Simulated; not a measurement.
SF6 (Im-3m) from a database of computed structures, relaxed with r2SCAN+rVV10. It is cubic, Im-3m (No. 229); conventional cell a = 5.704 Å, 13.26 Å³ an atom. S has 6 F at 1.57 Å; F has 1 S at 1.57 Å.

4 runs of a plane-wave code on this cell differ in the functional (and in the settings that go with it). Levels are in eV from each run's valence top; v1 is the last filled band, c1 the first empty one.

Run A, mean stress +0.7 GPa (compression positive):
```tsv
point	v4	v3	v2	v1	c1	c2
Γ	-1.07	0.00	0.00	0.00	7.34	11.73
H	-1.10	-0.06	-0.06	-0.06	7.91	13.44
N	-1.12	-0.21	-0.12	-0.11	8.40	12.37
P	-1.15	-0.20	-0.20	-0.20	8.77	12.55
```

Run B, mean stress -0.9 GPa (compression positive):
```tsv
point	v4	v3	v2	v1	c1	c2
Γ	-1.02	0.00	0.00	0.00	9.87	14.00
H	-1.14	-0.06	-0.06	-0.06	10.53	16.11
N	-1.15	-0.21	-0.13	-0.11	11.07	14.78
P	-1.20	-0.20	-0.20	-0.20	11.49	15.03
```

Run C, mean stress +5.7 GPa (compression positive):
```tsv
point	v4	v3	v2	v1	c1	c2
Γ	-1.10	0.00	0.00	0.00	6.42	10.73
H	-1.08	-0.06	-0.06	-0.06	6.97	12.28
N	-1.11	-0.21	-0.13	-0.11	7.45	11.29
P	-1.14	-0.20	-0.20	-0.20	7.81	11.45
```

Run D, mean stress -0.9 GPa (compression positive):
```tsv
point	v4	v3	v2	v1	c1	c2
Γ	-1.02	0.00	0.00	0.00	9.08	13.20
H	-1.14	-0.06	-0.06	-0.06	9.73	15.30
N	-1.15	-0.21	-0.13	-0.11	10.27	13.98
P	-1.20	-0.20	-0.20	-0.20	10.68	14.23
```

Q: Match the runs to PBE, r2SCAN, HSE06, PBE0.

A: A is r2SCAN, B is PBE0, C is PBE, D is HSE06. In order of the gap: PBE 6.42, r2SCAN 7.34, HSE06 9.08, PBE0 9.87 eV.

The values are computed, spin-unpolarised, and not measurements.

The stress of a hybrid is loosely converged in these runs.

The meshes of the hybrids are coarse, so their gaps aren't converged to the digits shown.

Run times: 6 timed runs behind this (inputs of 7 atoms) took 2.5 to 32 s of wall time each (median 18 s), on 4 threads of Arm Neoverse V1. For example: PBE band structure, 2.5 s; r2SCAN single point, 3.5 s; HSE06 single point, 25 s; PBE0 single point, 25 s; r2SCAN+rVV10 relaxation, 32 s. Launch command: `dft run input.yaml --threads 4 --pin off --max-ram 5529MiB --backend cpu --events-out ev --progress --plain --runs-dir out`. This isn't a like-for-like benchmark. The hosts were shared with other jobs. The program was a development build.
